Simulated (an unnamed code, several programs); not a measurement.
A 6-atom cell of PdP2 (C2/c) from a materials database, relaxed with PBE in the unnamed code (plane waves, PAW): the symmetry is C2/c (No. 15, monoclinic); a = 6.942 Å, b = 5.893 Å, c = 5.911 Å, β = 121.8° in the conventional setting, 17.13 Å³ an atom. P has 2 P at 2.23–2.24 Å and 2 Pd at 2.36 Å; Pd has 4 P at 2.36 Å. The cell was then scaled with its shape and fractional coordinates held, which makes it stiffer than a relaxed compression. Spin-unpolarised throughout; all numbers are computed.

```
V (Å³/atom)  E (meV/atom)
     16.105         27.37
     16.619          6.42
     17.133          0.00
     18.161         21.81
```

(1) Pass a cubic E = c₀ + c₁u + c₂u² + c₃u³, with u = V − 17.005 Å³, through these points.

(2) Where is the minimum, and what bulk modulus follows?

(3) Predict the energy and the pressure at the withheld volume, 17.647 Å³.

Answers

(1) c₀ = 0.36, c₁ = -5.897, c₂ = 24.322, c₃ = -2.7431 (meV and Å³).

(2) dE/du = 0 at u = +0.124, so V₀ = 17.13 Å³. B = V₀ d²E/dV² = 17.13 × (2c₂ + 6c₃u) = 17.13 × 46.606 = 798 meV/Å³, and 1 meV/Å³ is 0.16022 GPa: 128 GPa. A third-order Birch-Murnaghan fit to all five points gives 17.13 Å³ and 126 GPa.

(3) With u = +0.642: E ≈ 5.87 meV and P = −dE/dV ≈ -3.52 GPa. The run gives 5.79 meV and, from its stress, -3.49 GPa.

Run times: 5 of the runs behind this (PBE single point; inputs of 6 atoms) took 4.8 to 5 s of wall time each (median 5 s), on 2 threads of Arm Neoverse V1. Launch command: `dft run input.yaml --threads 2 --pin off --max-ram 3686MiB --backend cpu --events-out ev --progress --plain --runs-dir out`. The hosts were shared, so the times are rough. The unnamed code was a development build.
